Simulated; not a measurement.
Space group P6_3mc (No. 186). a = 4.256 Å, b = 4.256 Å, c = 6.865 Å, α = 90.00°, β = 90.00°, γ = 120.00°
```csv
atom,site,symmetry,x,y,z
Mg,2b,3m.,0.6667,0.3333,0.4981
Se,2b,3m.,0.6667,0.3333,0.8769
```

Equation of state of this MgSe structure (not necessarily the ground state), with shape and atoms relaxed at each volume where symmetry leaves them free. Level of theory: DFT PBE, scalar-relativistic, plane waves, PAW.

Settings: cutoff 420 eV, Γ-centred mesh 6×6×4 on the computed 4-atom cell, Gaussian smearing of 0.02 eV; no spin polarisation.

```csv
V (Å³/atom),E − E(largest V) (meV/atom),P (GPa),gap on mesh (eV)
23.687,36.37,7.49,3.10
24.495,4.63,5.17,2.94
25.302,-16.25,3.19,2.83
26.110,-27.95,1.49,2.69
26.918,-31.69,0.03,2.56
27.725,-28.60,-1.22,2.44
28.533,-19.64,-2.30,2.32
29.609,0.00,-3.50,2.17
```

Fit a third-order Birch–Murnaghan equation, E = E0 + (9V0B0/16)·[(x − 1)³B0' + (x − 1)²(6 − 4x)] with x = (V0/V)^(2/3), to E(V).

V0 = 26.94 Å³/atom, B0 = 45 GPa, B0' = 4.0.

It was relaxed from a Materials Project cell.

Time and hardware: one of the runs behind this, the PBE cell relaxation (4 atoms in its input), needed 11 s of wall time on one thread of AMD EPYC 9B14 (Zen 4), with a peak memory of 0.41 GiB. The host was shared with other jobs. The program was a development build.
